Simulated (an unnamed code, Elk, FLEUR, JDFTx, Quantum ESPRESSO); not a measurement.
**Fitting the PBEsol energy curve of LiCl**

```cif
data_structure
_symmetry_space_group_name_H-M 'P 1'
_symmetry_Int_Tables_number 1
_cell_length_a 3.6271
_cell_length_b 3.6271
_cell_length_c 3.6271
_cell_angle_alpha 60.000
_cell_angle_beta 60.000
_cell_angle_gamma 60.000
_cell_volume 33.74
loop_
_atom_site_label
_atom_site_type_symbol
_atom_site_fract_x
_atom_site_fract_y
_atom_site_fract_z
_atom_site_occupancy
Cl1 Cl 0.50000 0.50000 0.50000 1
Li1 Li 0.00000 0.00000 0.00000 1
```

The cell was scaled at fixed shape and fractions and run with JDFTx, PseudoDojo-SR-PBEsol-0.4.1-standard, cutoff 1007 eV; PBEsol, k mesh 9 × 9 × 9 on the cell of 2 atoms, fermi-dirac occupations of 0.05 eV, no spin polarisation, no spin-orbit coupling. Energies are those that the program minimises, any entropy of the smearing included.

| V (Å³/atom) | energy over the lowest row (meV/atom) |
| --- | --- |
| 15.8589 | 0.935 |
| 16.1963 | 0.000 |
| 16.5337 | 0.619 |
| 16.8712 | 2.628 |
| 17.2086 | ? |
| 17.5460 | 10.248 |
| 17.8834 | 15.609 |

Fit the third-order Birch-Murnaghan form, give V0, B0 and B′, and predict the energy left open.

With y = (V0/V)^(2/3), E = E0 + (9 V0 B0/16) [(y - 1)³ B′ + (y - 1)² (6 - 4y)]. Least squares through the rows shown give V0 = 16.2245 Å³/atom, E0 = -0.006 meV, B0 = 35.12 GPa (1 eV/Å³ = 160.218 GPa) and B′ = 4.37, with a largest miss of 0.001 meV. At V = 17.2086 the form with these constants gives 5.881 meV; the run gave 5.883 meV an atom. Other set-ups at this level, from all their volumes (Å³/atom, GPa): Elk, all-electron APW+lo, large basis: V0 16.228, B0 35.04; FLEUR, all-electron, FLAPW: V0 16.228, B0 35.04; the unnamed code, all-electron LAPW, scalar-relativistic: V0 16.225, B0 35.08; Quantum ESPRESSO, PseudoDojo 0.4.1 SR PBEsol standard: V0 16.224, B0 35.13.

Wall-clock times with 2 atoms in the input: PBEsol equation of state in the unnamed code, 16 s on one thread of Arm Neoverse V2. The hosts were shared, so the times are rough. The unnamed code was a development build. The version of Quantum ESPRESSO was 7.5.
